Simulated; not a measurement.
## Cu2O with fluorine replacing O — gradients around a point defect

Defect: fluorine replacing O, cell charge +1, 48 atoms; a supercell of Cu2O (cuprite type, Pn-3m) built from a structure deposited in the COD, with the ions relaxed around the defect (PBE).

```cif
data_Cu32O15F
_symmetry_space_group_name_H-M 'P-43m'
_symmetry_Int_Tables_number 215
_cell_length_a 8.5200
_cell_length_b 8.5200
_cell_length_c 8.5200
_cell_angle_alpha 90.000
_cell_angle_beta 90.000
_cell_angle_gamma 90.000
loop_
_atom_site_label
_atom_site_type_symbol
_atom_site_symmetry_multiplicity
_atom_site_Wyckoff_symbol
_atom_site_fract_x
_atom_site_fract_y
_atom_site_fract_z
Cu1 Cu 4 e 0.1326 0.1326 0.1326
Cu2 Cu 12 i 0.1214 0.1214 0.6314
Cu4 Cu 12 i 0.1287 0.6214 0.6214
Cu8 Cu 4 e 0.6257 0.6257 0.6257
F F 1 a 0.0000 0.0000 0.0000
O34 O 3 d 0.0000 0.0000 0.5000
O36 O 3 c 0.0000 0.5000 0.5000
O40 O 1 b 0.5000 0.5000 0.5000
O41 O 4 e 0.2569 0.2569 0.2569
O42 O 4 e 0.2482 0.2482 0.7518
```

One atom of each set is listed.

Method: Kohn–Sham DFT, PBE, plane waves and PAW, scalar-relativistic, 420 eV cutoff, Γ-centred 2×2×2 k-points, Fermi–Dirac smearing 0.01 eV, cell charge +1.

C_Q = eQV_zz/h, which is 24.18 MHz for Q = 1 b and V_zz = 10²¹ V/m²; η = (V_xx − V_yy)/V_zz.

Moments used: Q(63Cu) = -220.0 mb; Q(17O) = -25.58 mb. A dash for C_Q marks nuclei without such a moment.

The last gradient column comes from a run on the pure host: its own cell of 6 atoms at the same lattice, PBE, 8×8×8 k-points, ions relaxed with PBE. Small differences can come from the two k-meshes. Its pressure is 3 GPa.

**Question.** What gradients do the nuclei at and around the defect feel?

**Answer.** The run is not spin-polarised.

| site | atoms alike | distance (Å) | V_zz (10²¹ V/m²) | η | C_Q (MHz) | V_zz (η) in the pure host |
| --- | --- | --- | --- | --- | --- | --- |
| F | 1 | 0.00 | 0.00 | – | – | O 0.00 |
| Cu1 | 4 | 1.96 | -2.34 | 0.00 | 12.4 | -5.30 (0.00) |
| Cu2 | 12 | 3.46 | -4.98 | 0.43 | 26.5 | -5.30 (0.00) |
| O42 | 4 | 3.66 | 0.99 | 0.00 | -0.613 | 0.00 |
| O41 | 4 | 3.79 | 0.21 | 0.00 | -0.127 | 0.00 |
| O34 | 3 | 4.26 | 2.22 | 0.00 | -1.38 | 0.00 |
| Cu4 | 12 | 4.69 | -5.62 | 0.02 | 29.9 | -5.30 (0.00) |
| Cu8 | 4 | 5.52 | -5.07 | 0.00 | 27.0 | -5.30 (0.00) |
| O36 | 3 | 6.02 | 0.65 | 0.00 | -0.403 | 0.00 |
| O40 | 1 | 7.38 | 0.00 | – | 0 | 0.00 |

Against the pure host, among the host's own atoms, the gradient tensor moves most on Cu1 at 1.96 Å, by 2.96 along its most changed direction (V_zz from -5.30 to -2.34); on O40, the farthest listed (7.38 Å), it moves by 0.00.

The impurity has 4 Cu at 1.96 Å.

The defect repeats with the cell of 48 atoms, so it feels its images. O34, O36 and O40 lie about as near to a second image as to the first, so V_zz and η there (zeros too) aren't those beside a lone defect. The relaxation keeps the site symmetry -43m of the start, so the impurity can't leave its site; a start off the site could end lower. A uniform background compensates the cell's charge. Semilocal functionals underestimate gradients at Cu(I) with two or three neighbours, in Cu₂O by a fifth to nearly a half. With a gap of 0.3 eV on this mesh, small gradients can still move by 0.1 × 10²¹ V/m² or more as the k-mesh gets denser.

Cost: of two timed runs behind this (inputs of 6 to 48 atoms), the shorter took 25 s of wall time and the longer 3.4 min, on 1 to 4 threads of Arm Neoverse N1 or Arm Neoverse V1. Launch command of the longer: `dft run input.yaml --threads 4 --pin off --max-ram 8192MiB --backend cpu --events-out ev --progress --plain --runs-dir out`. The machines were shared, so the times are rough. The program was a development build.
